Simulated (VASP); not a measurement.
YS:

```xyz
2
Lattice="0.0000 2.7159 2.7159 2.7159 0.0000 2.7159 2.7159 2.7159 0.0000" Properties=species:S:1:pos:R:3 pbc="T T T"
Y     2.7159    2.7159    2.7159
S     0.0000    0.0000    0.0000
```

The cell isn't the ideal one: cell and atoms relaxed from 0.97 times the given volume, LAPW in place of PAW files.

* Program: VASP 6.6.1
* Task: relaxation of cell and atoms
* Functional: PBE
* Potentials or basis: VASP PAW PBE potentials, release 64 (Y_sv, S)
* Cutoff: 600 eV
* k mesh: 8 × 8 × 8
* Occupations: fermi-dirac, width 0.02 eV
* Spin: no spin polarisation

At the start: pressure 5.6 GPa; volume 20.03 Å³/atom.

Q: Where does the relaxation end?

A: Over 3 steps the energy falls by 18.5 meV/atom and the volume is 21.14 Å³/atom (+5.5 %); space group Fm-3m (No. 225, to 0.05 Å).

Step by step:
```tsv
step	energy change (eV)	largest force (eV/Å)	pressure (GPa)	volume (Å³)
1	0.0000	0.0000	5.64	40.07
2	-0.0108	0.0000	-3.96	44.30
3	-0.0370	0.0000	-0.03	42.28
```

Final structure:
```
Y S
1.0
     0.00000    2.76511    2.76511
     2.76511    0.00000    2.76511
     2.76511    2.76511    0.00000
Y S
1 1
Direct
  0.50000 0.50000 0.50000
  0.00000 0.00000 0.00000
```

Timing: the PBE cell relaxation behind this (2 atoms in its input) took 24 s on one MPI rank of Intel Xeon 6975P-C (Granite Rapids). Command: `mpirun -np 1 vasp_std > vasp.out`. The host was shared with other jobs.
